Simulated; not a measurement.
**K₂LiAlH₆: do energies and stresses tell the same story?**

Theory: DFT PBE, scalar-relativistic, plane waves, PAW.

Cutoff 420 eV; k points 6×6×6 on the computed 10-atom cell (Γ-centred); Gaussian smearing, width 0.02 eV; no spin polarisation.

Relaxed cell: Fm-3m, a = 7.830 Å, b = 7.830 Å, c = 7.830 Å, α = 90.00°, β = 90.00°, γ = 90.00°, 10 atoms in the primitive cell. Whether it is the stable form of this composition wasn't checked.

Energies at zero smearing and pressures from the stress tensor, at volumes with shape and atoms relaxed:
| V (Å³/atom) | E − E(first) (meV/atom) | P (GPa) |
| --- | --- | --- |
| 10.561 | 0.00 | 4.88 |
| 10.921 | -9.27 | 3.39 |
| 11.281 | -15.38 | 2.09 |
| 11.641 | -18.80 | 0.97 |
| 12.001 | -19.88 | 0.02 |
| 12.361 | -18.97 | -0.81 |
| 12.721 | -16.34 | -1.51 |
| 13.201 | -10.59 | -2.30 |

**Question.** Check P = −dE/dV between neighbouring volumes, and get the bulk modulus from the pressures alone.

**Answer.** With 1 eV/Å³ = 160.2 GPa:
| middle V (Å³/atom) | −ΔE/ΔV (GPa) | mean P (GPa) |
| --- | --- | --- |
| 10.741 | 4.127 | 4.133 |
| 11.101 | 2.719 | 2.739 |
| 11.461 | 1.520 | 1.532 |
| 11.821 | 0.480 | 0.496 |
| 12.181 | -0.405 | -0.395 |
| 12.541 | -1.169 | -1.160 |
| 12.961 | -1.922 | -1.909 |

The two differ by 0.02 GPa at most. The mean of two end pressures misses the average over a step by about ΔV² P″/12, up to 0.02 GPa here; with that taken off 0.01 GPa remains. Around V = 12.001 Å³/atom, the two neighbours give B = −V ΔP/ΔV = 12.001 × 1.78 / 0.720 = 29.7 GPa, against B0 = 29.5 GPa from the Birch–Murnaghan fit of the energies.

Wall times with 10 atoms in the input, where recorded: PBE cell relaxation, 3.1 s; PBE relaxation (7 runs), 2.9 to 4.1 s each; PBE single point, 30 s. They ran on 2 threads of Arm Neoverse V2. Launch command: `dft run input.yaml --threads 2 --pin off --max-ram 5120MiB --backend cpu --events-out ev --progress --plain --runs-dir out`. The times give a sense of scale, and aren't a controlled comparison. The hosts were shared, so the times are rough. The program was a development build.
